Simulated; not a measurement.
MgPd (distorted cell), a single point

Program: an electronic-structure code, Python API.

`mgpd.cif`
```cif
data_MgPd
_cell_length_a 3.175049
_cell_length_b 3.178254
_cell_length_c 3.119897
_cell_angle_alpha 90.76753
_cell_angle_beta 91.10200
_cell_angle_gamma 89.38750
_symmetry_space_group_name_H-M 'P 1'
_symmetry_Int_Tables_number 1
loop_
_symmetry_equiv_pos_as_xyz
'x, y, z'
loop_
_atom_site_label
_atom_site_type_symbol
_atom_site_fract_x
_atom_site_fract_y
_atom_site_fract_z
Mg1 Mg    0.995040    0.002810    0.002780
Pd2 Pd    0.494400    0.496630    0.498200
```

`run_scf.py`:
```python
'''Single point of MgPd, atoms off their sites.'''

import itertools
import logging
import sys

import dft as az
from ase.data import atomic_numbers
from ase.io import read
import numpy as np
import pandas as pd
import spglib

logging.basicConfig(stream=sys.stdout, format='%(levelname)s:%(name)s:%(message)s')
logger = logging.getLogger('mgpd')
logger.setLevel(logging.INFO)

CUTOFF = 470
MESH = (6, 6, 6)
FILLING = 'Fermi-Dirac'
SIGMA = 0.02
SCF_TOL = 1e-08
MAX_SCF = 150

atoms = read('mgpd.cif')
crystal = az.Crystal.from_ase(atoms)

# the calculation
calc = (
    crystal.calculation()
    .basis(CUTOFF)
    .functional(az.Functional.LDA)
    .kpoints(*MESH)
    .occupations(FILLING, width=SIGMA)
    .scf(tolerance=SCF_TOL, max_iterations=MAX_SCF)
    .compute(density=True, bader_charges=True, band_table=True)
)
done = calc.run(threads=1, backend='cpu')
rep = done.report

energy = rep['free_energy_ev']
logger.info('MgPd: {:.6f} eV = {:.6f} Ry = {:.6f} Ha'.format(energy, energy / 13.605693, energy / 27.211386))
logger.info('Fermi level {:.4f} eV, {} k-points, {} symmetry operations'.format(rep['fermi_energy_ev'], rep['n_kpoints'], rep['n_symmetry_ops']))

# valence electrons inside a sphere about each atom
rho = done.density()
total = sum(channel.density_e_per_ang3 for channel in rho.channels[:2])
grid_cell = np.asarray(rho.fft_grid_basis) @ done.lattice.cell_ang
mesh = np.stack(np.meshgrid(*[np.arange(n) / n for n in rho.dims], indexing='ij'), axis=-1)
for site in done.lattice.sites:
    offset = mesh - site.position_ang @ np.linalg.inv(grid_cell)
    offset -= offset.round()
    distance = np.min([np.linalg.norm((offset + shift) @ grid_cell, axis=-1) for shift in itertools.product((-1, 0, 1), repeat=3)], axis=0)
    inside = [total[distance < radius].sum() * rho.cell_volume_ang3 / total.size for radius in (0.8, 1.0, 1.2)]
    print(site.symbol, 'electrons within 0.8, 1.0, 1.2 A:', np.round(inside, 2))

basins = done.bader_charges()
frame = pd.DataFrame([(a.symbol, a.partial_charge_e, a.basin.volume_ang3) for a in basins.atoms], columns=['atom', 'charge (e)', 'volume (A^3)'])
print(frame.round(3).to_string())
print('sum of charges', round(frame['charge (e)'].sum(), 4), ' sum of volumes', round(frame['volume (A^3)'].sum(), 3))

print('band  energy (eV)  occupation, at k =', rep['kpoints_frac'][0])
for band, (e, occ) in enumerate(zip(rep['eigenvalues_ev'][0], rep['occupations'][0]), start=1):
    logger.info(f'{band:4d} {e:12.4f} {occ:9.4f}')

spg_cell = (done.lattice.cell_ang, [s.position_frac for s in done.lattice.sites], [atomic_numbers[s.symbol] for s in done.lattice.sites])
# the group found depends on the tolerance
found = spglib.get_symmetry_dataset(spg_cell, symprec=1e-3)
print(found.international, found.number, 'point group', found.pointgroup)
for site, letter, group in zip(done.lattice.sites, found.wyckoffs, found.site_symmetry_symbols):
    logger.info(f'  {site.symbol:2s} Wyckoff {letter}  site symmetry {group}')
```

```console
$ python run_scf.py
INFO:mgpd:MgPd: -8747.577220 eV = -642.935073 Ry = -321.467536 Ha
INFO:mgpd:Fermi level 13.3292 eV, 112 k-points, 1 symmetry operations
Mg electrons within 0.8, 1.0, 1.2 A: [7.89 8.26 8.68]
Pd electrons within 0.8, 1.0, 1.2 A: [12.52 14.84 16.22]
  atom  charge (e)  volume (A^3)
0   Mg       1.492         6.019
1   Pd      -1.492        25.454
sum of charges 0.0  sum of volumes 31.473
band  energy (eV)  occupation, at k = [0.0, 0.0, 0.0]
INFO:mgpd:   1     -70.8427    2.0000
INFO:mgpd:   2     -60.8988    2.0000
INFO:mgpd:   3     -36.6354    2.0000
INFO:mgpd:   4     -36.6285    2.0000
INFO:mgpd:   5     -36.6033    2.0000
INFO:mgpd:   6     -28.3217    2.0000
INFO:mgpd:   7     -28.3210    2.0000
INFO:mgpd:   8     -28.3175    2.0000
INFO:mgpd:   9       5.7392    2.0000
INFO:mgpd:  10       9.3518    2.0000
INFO:mgpd:  11       9.3871    2.0000
INFO:mgpd:  12      11.3187    2.0000
INFO:mgpd:  13      11.3683    2.0000
INFO:mgpd:  14      11.4173    2.0000
INFO:mgpd:  15      20.1737    0.0000
INFO:mgpd:  16      20.2216    0.0000
INFO:mgpd:  17      20.7491    0.0000
INFO:mgpd:  18      23.2468    0.0000
P1 1 point group 1
INFO:mgpd:  Mg Wyckoff a  site symmetry 1
INFO:mgpd:  Pd Wyckoff a  site symmetry 1
```

Notes:
- The settings weren't tested for convergence.
- The mesh is modest for a metal, so energies can be off by several to tens of meV an atom and pressures by half a GPa or more; differences at equal mesh fare better.
- An absolute Fermi energy rests on an arbitrary zero of the periodic potential and has no direct meaning.
- Bader volumes count only the part of each basin above a small density, so their sum can fall short of the cell.
- Densities and potentials on the grid are those of the valence electrons, and inside the cores they hang on the potentials used.
- The cell is a database structure, distorted on purpose.
- Gaps and levels are Kohn-Sham values on a finite set of k-points, without spin-orbit coupling.
- It ran for 12 s on 1 thread of Arm Neoverse V2, on a shared host, peak memory 0.48 GiB.

(Lines on the test bed's own set-up are left out of the output.)
